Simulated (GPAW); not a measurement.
## Cr: band structure with r2SCAN

The system is Cr.

```
CELL_PARAMETERS angstrom
-1.48445 1.48445 1.48445
1.48445 -1.48445 1.48445
1.48445 1.48445 -1.48445
ATOMIC_POSITIONS crystal
Cr 0.00000 0.00000 0.00000
```

```yaml
Program: GPAW 26.7.0
Task: band structure
Functional: r2SCAN
Potentials_or_basis: GPAW PAW data sets (gpaw-data 1.2.1)
Cutoff: 600 eV
Basis: pw
k_mesh: 10 × 10 × 10
Occupations: fermi-dirac, width 0.05 eV
Spin: collinear spin, ferromagnetic start
Starting_moments: "[3.0] μB"
Maxiter: 150
Band_path: GHNGPH,PN
Band_points: 80
```

```yaml
Pressure: -29.5 GPa
Band_gap_along_the_path: none (metal or under the smearing width)
Net_moment: 0.00 μB per cell
```

Levels at the corners of the path, in eV from the Fermi level:
Spin up:
```
point  band 1  band 2  band 3  band 4  band 5  band 6
    Γ   -7.78   -0.86   -0.86   -0.86    1.17    1.17
    H   -3.59   -3.59    2.00    2.00    2.00    8.67
    N   -3.96   -2.18    0.80    1.07    1.43    2.33
    Γ   -7.78   -0.86   -0.86   -0.86    1.17    1.17
    P   -2.17   -2.17   -2.17    1.49    1.49    8.70
    H   -3.59   -3.59    2.00    2.00    2.00    8.67
    P   -2.17   -2.17   -2.17    1.49    1.49    8.70
    N   -3.96   -2.18    0.80    1.07    1.43    2.33
```
Spin down:
```csv
point,band 1,band 2,band 3,band 4,band 5,band 6
Γ,-7.78,-0.86,-0.86,-0.86,1.17,1.17
H,-3.59,-3.59,2.00,2.00,2.00,8.67
N,-3.96,-2.18,0.80,1.07,1.43,2.33
Γ,-7.78,-0.86,-0.86,-0.86,1.17,1.17
P,-2.17,-2.17,-2.17,1.48,1.48,8.70
H,-3.59,-3.59,2.00,2.00,2.00,8.67
P,-2.17,-2.17,-2.17,1.48,1.48,8.70
N,-3.96,-2.18,0.80,1.07,1.43,2.33
```

It took 78 s on 1 thread of Arm Neoverse V1 (shared host), peak memory 0.24 GiB.

Caveat: the starting moments collapsed, and a magnetic state may lie lower; the pressure on the cell as given is tens of GPa; the PAW data sets were made with another functional, which shifts forces and pressure a little.
